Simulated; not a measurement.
**What is wrong with this input? (Hf$_{2}$Si)**

Someone meant to compute Hf$_{2}$Si with PBE, plane waves and PAW and wrote this input.

```yaml
crystal:
  lattice:
    - [-3.275352224, 3.275352224, 2.582823393]
    - [3.275352224, -3.275352224, 2.582823393]
    - [3.275352224, 3.275352224, -2.582823393]
  atoms:
    - { symbol: Hf, position: [0.84351362, 0.65648638, 0.5] }
    - { symbol: Hf, position: [0.34351362, 0.84351362, 0.18702724] }
    - { symbol: Hf, position: [0.15648638, 0.34351362, 0.5] }
    - { symbol: Hf, position: [0.65648638, 0.15648638, 0.81297276] }
    - { symbol: Si, position: [0.75, 0.75, 0.0] }
    - { symbol: Si, position: [0.25, 0.25, 0.0] }
basis:
  ecutwfc: 420
kpoints:
  mp_grid: { grid: [10, 10, 10] }
hamiltonian:
  xc: pbe
scf:
  occupations: { method: gaussian, width: 0.1 }
  max_iter: 12
  convergence: { dr2_threshold: "1e-19 eV" }
output:
  forces: true
  stress: true
  eigenvalues: true
```

Command:

```bash
dft run input.yaml --threads 1 --pin off --max-ram 2560MiB --backend cpu --events-out ev --progress --plain --runs-dir out
```

The program printed (HF is the Harris–Foulkes energy, dr2 the density residual in eV):

```text
Pseudopotential: Hf, paw, valence charge 26, recommended cutoff 420 eV (normal)
Pseudopotential: Si, paw, valence charge 4, recommended cutoff 420 eV (normal)
Crystal: 6 atoms, lattice volume = 110.833 Å³
Basis set: ecut = 420 eV, 2153 PW (Γ), exchange–correlation on 72×72×72 points (8 copies of the dense FFT grid, shifted against one another)
Bands: 68, of which v1, the nominal top of the filled ones, is band 56 counted from 1 (55 counted from 0)
Symmetry: 16 space group operations
Space group: I4/mcm (ITA 140), of the structure as read, at distance tolerance 4.8e-5 Å
k-points: 102 of 1000
Initial density: superposition of atomic densities, corrected by the library's trained network
SCF iter   1: HF=-64161.505437 eV  Δρ=4.43e-3  dr2=4.12e-2
SCF iter   2: HF=-64161.500132 eV  Δρ=2.69e-3  dr2=1.80e-2
SCF iter   3: HF=-64161.496144 eV  Δρ=4.30e-4  dr2=1.72e-4
SCF iter   4: HF=-64161.496112 eV  Δρ=2.88e-4  dr2=8.24e-5
   ...
SCF iter  10: HF=-64161.496028 eV  Δρ=7.93e-8  dr2=6.09e-12
SCF iter  11: HF=-64161.496028 eV  Δρ=2.09e-8  dr2=6.90e-13
SCF iter  12: HF=-64161.496028 eV  Δρ=4.65e-9  dr2=1.59e-14
Error: did not converge after 12 iterations: dr2 = 1.59e-14 (threshold 1.00e-19), under the density mixer `msr1`, which `scf.mixing.algorithm: auto` chose by the deck's other keys (type `scf.mixing.algorithm: msr1` to keep it); raise `scf.max_iter`, which need not help a stalled SCF …
```

Problem. Why did this happen?

Solution. The fault is an SCF threshold too tight for the iterations allowed. The residual can't fall so far within the iterations allowed. The cure is the default threshold.

Fix:

```diff
 scf:
-  max_iter: 12
-  convergence: { dr2_threshold: "1e-19 eV" }
```

With the mended input the run converges and gives a largest force of 0.056 eV/Å, a pressure of 2.21 GPa.

The mended run took 36 s on 1 thread of Intel(R) Xeon(R) Platinum 8488C (Sapphire Rapids), with other jobs on the host, peak memory 0.8 GiB.